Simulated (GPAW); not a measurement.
# SnSe2 (P-3m1) in GPAW: settings compared, part 2 of 2

GPAW 26.7.0. The steps go on from the part before.

### Step 3. Wannier90, AM05

The input, run.py:

```python
import json
import numpy as np
import subprocess
from ase.dft.bandgap import bandgap
from ase.io import read, write
from ase.units import GPa
from gpaw import GPAW, PW, setup_paths
from gpaw.wannier.wannier90 import Wannier90

setup_paths.insert(0, '.')

atoms = read('POSCAR')

calc = GPAW(mode=PW(600),
            xc='AM05',
            kpts={'size': (8, 8, 5), 'gamma': True},
            occupations={'name': 'fermi-dirac', 'width': 0.05},
            nbands=24,
            convergence={'density': 1e-05, 'energy': 1e-05},
            maxiter=150,
            txt='gpaw.txt')
atoms.calc = calc
energy = atoms.get_potential_energy()
forces = atoms.get_forces()
stress = atoms.get_stress()
calc.write('gs.gpw')
write('result.traj', atoms)
print(f'Energy: {energy:.6f} eV')
print('Forces (eV/A):')
print(forces.round(4))
print('Stress (GPa):', (stress / GPa).round(3))
print('Fermi level:', round(calc.get_fermi_level(), 4), 'eV')
print(f'Gap: {bandgap(calc)[0]:.4f} eV, direct: {bandgap(calc, direct=True)[0]:.4f} eV')

nwann = sum(2 * l + 1 for setup in calc.setups for n, l in zip(setup.n_j, setup.l_j) if n > 0)
nbands = nwann + 4
full = calc.fixed_density(kpts={'size': (5, 5, 5), 'gamma': True}, symmetry='off', nbands=nbands + 6,
                          convergence={'bands': nbands, 'eigenstates': 1e-7}, txt='full.txt')
frozen = min(3.0, full.eigenvalues()[0, :, nwann].min() - full.get_fermi_level() - 0.01)  # at most nwann bands inside
w90 = Wannier90(full, seed='w90', bands=range(nbands), spin=0)
w90.write_input(num_iter=500, dis_num_iter=500, dis_froz_max=frozen, search_shells=40)
subprocess.run(['wannier90.x', '-pp', 'w90'], check=True)
w90.write_projections()
w90.write_eigenvalues()
w90.write_overlaps()
subprocess.run(['wannier90.x', 'w90'], check=True)

words = open('w90_hr.dat').read().split('\n', 1)[1].split()
nr = int(words[1])
degeneracy = np.array(words[2:2 + nr], float)
hr = np.array(words[2 + nr:], float).reshape((nr, nwann, nwann, 7))
R, H = hr[:, 0, 0, :3], (hr[..., 5] + 1j * hr[..., 6]) / degeneracy[:, None, None]
path = atoms.cell.bandpath('GMKGALHA,LM,KH', npoints=40, eps=1e-4)
interp = np.array([np.linalg.eigvalsh(np.einsum('r,rji->ij', np.exp(2j * np.pi * R @ k), H)) for k in path.kpts])
exact = calc.fixed_density(kpts=path, symmetry='off', nbands=nwann + 6, convergence={'bands': nwann, 'eigenstates': 1e-7},
                           txt='bands.txt').band_structure().energies[0, :, :nwann]
print(f'Frozen window up to {frozen:.3f} eV over the Fermi level')
window = exact < calc.get_fermi_level() + frozen
miss = abs(interp - exact)[window]
print(f'{nwann} functions; bands in the frozen window, Wannier less DFT: mean {miss.mean():.4f} eV, largest {miss.max():.4f} eV')
json.dump({'interp': interp.tolist(), 'exact': exact.tolist(), 'kpts': path.kpts.tolist(), 'miss': [miss.mean(), miss.max()],
           'onsite': H[abs(R).sum(1).argmin()].diagonal().real.tolist()}, open('wannier.json', 'w'))
```

The input, POSCAR:

```
SnSe2
1.0
    3.8110000000      0.0000000000      0.0000000000
   -1.9055000000      3.3004228138      0.0000000000
    0.0000000000      0.0000000000      6.1360000000
Sn Se
1 2
Direct
    0.0000000000      0.0000000000      0.0000000000
    0.6666666667      0.3333333333      0.7510000000
    0.3333333333      0.6666666667      0.2490000000
```

Potentials or basis: PAW data sets generated in the run's folder for this functional, pw.

Run with:

```sh
$ gpaw-setup -f AM05 Se Sn
$ OMP_NUM_THREADS=1 python run.py
```

gpaw.txt:

```text
__  _  _
 | _ |_)|_||  |
 |__||  | ||/\| - 26.7.0

Input parameters:
  mode=PW(ecut=600.0),
  convergence={'density': 1e-05, 'energy': 1e-05},
  kpts=MonkhorstPack(size=(8, 8, 5), gamma=True),
  maxiter=150,
  nbands=24,
  occupations=Occupations(name='fermi-dirac', width=0.05),
  xc=XC(name='AM05')

Diagonalizing LCAO Hamiltonian
Converting LCAO to pw mode

             Se

         Se

       Sn

Atoms  # Å, Bohr magnetons
|   | symbol |         x |        y |        z |    initial magnetic moments |
|---|--------|-----------|----------|----------|-----------------------------|
| 0 |     Sn |  0.000000 | 0.000000 | 0.000000 | ( 0.0000,  0.0000,  0.0000) |
| 1 |     Se |  1.905500 | 1.100141 | 4.608136 | ( 0.0000,  0.0000,  0.0000) |
| 2 |     Se | -0.000000 | 2.200282 | 1.527864 | ( 0.0000,  0.0000,  0.0000) |

Unit cell  # Å
| periodic |         x |        y |        z |  lengths |     angles |
|----------|-----------|----------|----------|----------|------------|
|      yes |  3.811000 | 0.000000 | 0.000000 | 3.811000 |  90.000000 |
|      yes | -1.905500 | 3.300423 | 0.000000 | 3.811000 |  90.000000 |
|      yes |  0.000000 | 0.000000 | 6.136000 | 6.136000 | 120.000000 |

Number of symmetries: 12
Symmetry operations  # r_c * U_cc + t_c -> r_c
|    | kind |            matrix            |
|----|------|------------------------------|
|  0 |  σ   |  1, 1, 0,  0,-1, 0,  0, 0, 1 |
|  1 |  S6  |  1, 1, 0, -1, 0, 0,  0, 0,-1 |
|  2 |  E   |  1, 0, 0,  0, 1, 0,  0, 0, 1 |
|  3 |  C2  |  1, 0, 0, -1,-1, 0,  0, 0,-1 |
|  4 |  C2  |  0, 1, 0,  1, 0, 0,  0, 0,-1 |
|  5 |  C3  |  0, 1, 0, -1,-1, 0,  0, 0, 1 |
|  6 |  S6  |  0,-1, 0,  1, 1, 0,  0, 0,-1 |
|  7 |  σ   |  0,-1, 0, -1, 0, 0,  0, 0, 1 |
|  8 |  σ   | -1, 0, 0,  1, 1, 0,  0, 0, 1 |
|  9 |  i   | -1, 0, 0,  0,-1, 0,  0, 0,-1 |
[... 142 lines left out ...]
|iter:   6| |  -12.399183 | -4.61 | -2.64 |
|iter:   7| |  -12.399201c| -5.86 | -3.37 |
|iter:   8| |  -12.399203c| -6.88 | -3.99 |
|iter:   9| |  -12.399203c| -8.05c| -4.70 |
|iter:  10| |  -12.399203c| -8.47c| -5.39c|

Converged in 10 steps
Energy contributions relative to reference atoms: (reference = -299915.387791)

Energy contributions:
  Kinetic:          27.010226
  Coulomb:         -24.385388
  Zero:             -0.110945
  External:          0.000000
  Xc:              -14.913083
  Entropy:          -0.000025
  Spinorbit:         0.000000
  ----------------------------
  Free energy:     -12.399215
  Extrapolated:    -12.399203

dipole moment: (-6.365595, -11.025534, -20.498184)  # |e|*Ang

Fermi level: 5.481
Eigenvalues  # (at kpt = [0.000, 0.000, 0.000])
| band index |      eig [eV] | occ [0-2] |
|------------|---------------|-----------|
|          0 |       -16.134 |     2.000 |
|        ... |               |           |
|          5 |        -8.931 |     2.000 |
|          6 |        -7.144 |     2.000 |
|          7 |        -1.004 |     2.000 |
|          8 |         4.362 |     2.000 |
|          9 |         4.362 |     2.000 |
|         10 |         4.676 |     2.000 |
[... 8 lines left out ...]
|         19 |        13.985 |     0.000 |
|         20 |        14.683 |     0.000 |
|        ... |               |           |
|         23 |        15.851 |     0.000 |

Gap: 0.787 eV
Transition (v -> c):
  (s=0, k=5, n=12, [0.12, 0.00, 0.00]) -> (s=0, k=39, n=13, [0.50, 0.50, 0.40])
Direct/indirect transitions are different
Direct gap: 1.079 eV
Transition at: (s=0, k=0, n=12, [0.00, 0.00, 0.00])

Forces  # eV/Ang
|        x |        y |        z |
|----------|----------|----------|
| -0.00000 |  0.00000 |  0.00000 |  # Sn   0
|  0.00000 | -0.00000 | -0.47711 |  # Se   1
|  0.00000 |  0.00000 |  0.47711 |  # Se   2

Stress tensor  # eV/Ang^3
|         x |         y |         z |
|-----------|-----------|-----------|
| -0.011739 |  0.000000 |  0.000000 |
|  0.000000 | -0.011739 | -0.000000 |
|  0.000000 | -0.000000 | -0.024672 |

# Writing to gs.gpw (mode='')
```

bands.txt:

```text
Diagonalizing LCAO Hamiltonian
Converting LCAO to pw mode
convergence criteria:
- Maximum integral of absolute [eigenst]ate change: 1e-07 eV^2 / valence electron
maximum number of iterations: 150

SCF iterations
|iter     | |      energy | eigst |  dens |
[... 47 lines left out ...]
         [0.04761905, 0.04761905, 0.5       ],
         [0.        , 0.        , 0.5       ],
         [0.5       , 0.        , 0.5       ],
         [0.5       , 0.        , 0.33333333],
         [0.5       , 0.        , 0.16666667],
         [0.5       , 0.        , 0.        ],
         [0.33333333, 0.33333333, 0.        ],
         [0.33333333, 0.33333333, 0.16666667],
         [0.33333333, 0.33333333, 0.33333333],
         [0.33333333, 0.33333333, 0.5       ]])),
  maxiter=150,
  nbands=23,
  occupations=Occupations(name='fermi-dirac', width=0.05),
  symmetry=Symmetry(point_group=False, time_reversal=False),
  xc=XC(name='AM05')
```

Results:

| Item | Value |
| --- | --- |
| Free energy | -12.3992 eV |
| Pressure | 2.6 GPa |
| Largest force | 0.477 eV/Å |
| Band gap on the k mesh | 0.79 eV, indirect (least direct gap 1.08 eV) |
| Band gap along the path | 0.71 eV, indirect (least direct gap 1.08 eV) |
| Total Wannier spread | 21.43 Å² over 17 functions |

Forces on the atoms (eV/Å):
```
Sn   0.000  0.000  0.000
Se   0.000  0.000 -0.477
Se   0.000  0.000  0.477
```

Stress tensor (GPa, compression positive):
```
1.88 0.00 0.00
0.00 1.88 0.00
0.00 0.00 3.95
```

Levels at the corners of the path, in eV from the valence-band top:
```csv
point,band 11,band 12,band 13,band 14,band 15,band 16
Γ,-0.43,-0.43,-0.04,1.04,2.85,4.56
M,-2.74,-1.23,-0.34,1.10,3.71,5.39
K,-3.41,-1.56,-1.56,1.39,6.58,6.58
Γ,-0.43,-0.43,-0.04,1.04,2.85,4.56
A,-0.83,-0.28,-0.28,2.39,2.82,4.29
L,-2.04,-0.87,-0.73,0.82,4.20,4.78
H,-3.77,-0.41,-0.41,2.50,4.68,4.68
A,-0.83,-0.28,-0.28,2.39,2.82,4.29
L,-2.04,-0.87,-0.73,0.82,4.20,4.78
M,-2.74,-1.23,-0.34,1.10,3.71,5.39
K,-3.41,-1.56,-1.56,1.39,6.58,6.58
H,-3.77,-0.41,-0.41,2.50,4.68,4.68
```

Wannier centres (Å) and spreads (Å²):
```tsv
function	x	y	z	spread
1	-0.260	0.223	-0.622	2.005
2	-0.062	-0.710	0.042	2.160
3	-0.354	0.273	0.553	2.033
4	0.695	0.168	0.047	2.148
5	0.023	-0.058	-0.003	0.296
6	-0.002	-0.063	-0.015	0.293
7	-0.069	0.041	0.022	0.445
8	0.077	0.000	-0.016	0.348
9	-0.037	0.114	-0.007	0.529
10	1.904	1.100	5.113	1.475
11	1.905	0.527	4.387	1.371
12	1.410	1.387	4.385	1.371
13	2.403	1.386	4.388	1.371
14	0.000	2.200	1.022	1.463
15	0.000	2.774	1.749	1.374
16	-0.496	1.914	1.750	1.374
17	0.497	1.914	1.749	1.373
```

Caveat: spin-orbit coupling is left out, which moves the levels of the heavy elements; this functional lacks dispersion, which binds the layers, so the pressure and a relaxed spacing across them are unreliable.
